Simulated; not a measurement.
## How K$_{2}$Se stores the work of compression

These are results of DFT r2SCAN, scalar-relativistic, plane waves, PAW, not measurements. Run with 500 eV cutoff, 6×6×6 k-mesh, Gaussian smearing of 0.02 eV, no spin polarisation.

Starting point, cell and atoms relaxed:

```
K Se
1.0
     0.00000    3.83800    3.83800
     3.83800    0.00000    3.83800
     3.83800    3.83800    0.00000
K Se
2 1
Direct
  0.25000 0.25000 0.25000
  0.75000 0.75000 0.75000
  0.00000 0.00000 0.00000
```

Cell and atoms were relaxed at each target pressure within the start's symmetry (Fm-3m), at zero temperature; other phases can be more stable under pressure. H = E + PV with P the target; E is the free energy at the smearing used, whose derivative the pressure is, per atom and counted from zero pressure.

| P (GPa) | V (Å³/atom) | E − E0 (meV) | H − H0 (meV) |
| --- | --- | --- | --- |
| 0 | 37.690 | 0.0 | 0.0 |
| 2 | 34.343 | 20.3 | 449.0 |
| 5 | 31.291 | 85.7 | 1062.2 |
| 10 | 28.102 | 230.9 | 1984.8 |
| 20 | 24.398 | 565.9 | 3611.5 |
| 40 | 20.565 | 1256.5 | 6390.7 |

Thermodynamics gives dH/dP = V along a relaxed path. Integrate V over P by the trapezoid rule and compare with the computed enthalpies.

With 1 eV/Å³ = 160.22 GPa, each step adds the mean volume times ΔP / 160.22:
```tsv
P (GPa)	∫V dP (meV)	H − H0 (meV)	difference (meV)
2	449.6	449.0	0.5
5	1064.1	1062.2	1.9
10	1990.8	1984.8	6.0
20	3629.2	3611.5	17.7
40	6435.5	6390.7	44.9
```

V(P) curves upward, so the trapezoid rule runs high; integrating a smooth curve through the same points puts that excess at about 47.6 meV at 40 GPa, against the 44.9 meV found. What is left comes from the shape of V(P) between points this far apart, and from the mesh, the smearing and the stress tolerance.

At 40 GPa, how much of the enthalpy change is stored energy and how much is the PV term?

E rises by 1256 meV/atom and PV is 40 × 20.565 / 160.22 = 5134 meV/atom, so PV makes 80 % of ΔH. So between rival structures at high pressure a small difference in volume can outweigh the difference in energy: 1 % of this volume is worth 51.3 meV/atom at this pressure.

What bulk modulus do the lowest pressures give?

From the pressures that the runs reached, -1.96 GPa (44.264 Å³) and 2.07 GPa (34.343 Å³), B = −ΔP/Δln V = 4.03 / 0.2538 = 16 GPa, a mean over that range. Where layers or molecules are held by dispersion forces, this functional describes the zero-pressure volume and B poorly.

The gap is 2.191 eV at -1.96 GPa and 2.755 eV at 2.07 GPa. What pressure coefficient and volume deformation potential follow?

dE_g/dP = 140.0 meV/GPa, and a_V = dE_g/d ln V = −B dE_g/dP = -2.22 eV. If the edges move to other points of the zone within the range, this is a mean of two slopes. Gaps are generalised Kohn–Sham gaps over the whole zone.

Time and hardware: 13 of the runs behind this (inputs of 3 atoms) took 4.8 to 25 s of wall time each (median 11 s), on one thread of Intel Xeon Platinum 8488C (Sapphire Rapids), where recorded. Of these: r2SCAN cell relaxation, 10 s. Some hosts were shared, and the program was a development build.
